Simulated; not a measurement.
**What DFT gives for K$_{2}$SiF$_{6}$**

```yaml
crystal:
  lattice:
    - [0.00000, 4.12051, 4.12051]
    - [4.12051, 0.00000, 4.12051]
    - [4.12051, 4.12051, 0.00000]
  atoms:
    - { symbol: F, position: [0.79325, 0.20675, 0.20675] }
    - { symbol: F, position: [0.20675, 0.79325, 0.20675] }
    - { symbol: F, position: [0.20675, 0.79325, 0.79325] }
    - { symbol: F, position: [0.79325, 0.20675, 0.79325] }
    - { symbol: F, position: [0.20675, 0.20675, 0.79325] }
    - { symbol: F, position: [0.79325, 0.79325, 0.20675] }
    - { symbol: Si, position: [0.00000, 0.00000, 0.00000] }
    - { symbol: K, position: [0.25000, 0.25000, 0.25000] }
    - { symbol: K, position: [0.75000, 0.75000, 0.75000] }
```

Method: r2SCAN, no spin polarisation; PAW, plane waves to 500 eV, 6×6×6 Γ-centred mesh, fermi-dirac occupations (width 0.1 eV), atoms fixed.

- Charges: Bader charges in e: K +0.92, Si +3.40, F -0.87. In the mean Si gives up most and F takes most.
- Band edges: Within 0.7 eV of the edges, the states project mainly on F p (100 %) below the gap and on K s (74 %) and F s (16 %) above it.
- Electronic structure: The gap is 8.20 eV, direct at the points sampled.
- Formation energy: -3.41 eV an atom against the elements' usual phases (free molecules for gases, crystals otherwise, with no correction for O₂ or N₂), so it is bound against them; other compounds may still compete. Relaxing would lower it.

Origin: a database entry at a rescaled volume.

Time and hardware: the run behind this (9 atoms in its input) took 66 s of wall time on one thread (processor not recorded). The program was a development build.
